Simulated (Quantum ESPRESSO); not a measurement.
## SnSb under changes of volume

One of the cells (28.793 Å³/atom); the others are scaled copies at fixed shape and fractional positions:

```
Sb Sn
1.0
     0.00000    3.06500    3.06500
     3.06500    0.00000    3.06500
     3.06500    3.06500    0.00000
Sb Sn
1 1
Direct
  0.50000 0.50000 0.50000
  0.00000 0.00000 0.00000
```

Measurements of this composition are mostly on another form, of space group No. 166.

```yaml
Program: Quantum ESPRESSO 7.5
Functional: PBE
Potentials_or_basis: SSSP 1.3 efficiency PBE
Cutoff: 816 eV
Density_cutoff: 6531 eV
k_mesh: 8 × 8 × 8
Occupations: fermi-dirac, width 0.05 eV
Spin: no spin polarisation
```

```csv
volume (Å³/atom),energy over the lowest point (meV/atom),pressure (GPa)
27.066,42.53,5.8
27.642,24.46,4.2
28.217,11.75,2.8
28.793,3.80,1.6
29.369,0.05,0.5
29.945,0.00,-0.5
30.521,?,?
```

Question: What does the run at 30.521 Å³/atom give?

Answer: Energy over the lowest point 3.23 meV/atom; pressure -1.3 GPa.

Worked out: A Birch-Murnaghan fit of order 3 (a polynomial in V^(-2/3)) to the other rows has its minimum at 29.66 Å³/atom with B0 = V·E''(V) = 50 GPa and B' = 5.3. It gives 3.25 meV/atom at 30.521 Å³/atom, against the run's 3.23, and -dE/dV = -1.3 GPa, against -1.3.

Energies are extrapolated to zero smearing.

Timing: 7 timed runs behind this (PBE single point; inputs of 2 atoms) took 29 to 42 s of wall time each (median 39 s), on one thread of Intel Xeon 6975P-C (Granite Rapids). Launch command: `OMP_NUM_THREADS=1 pw.x -in pw.in > pw.out`. The hosts were shared with other jobs.
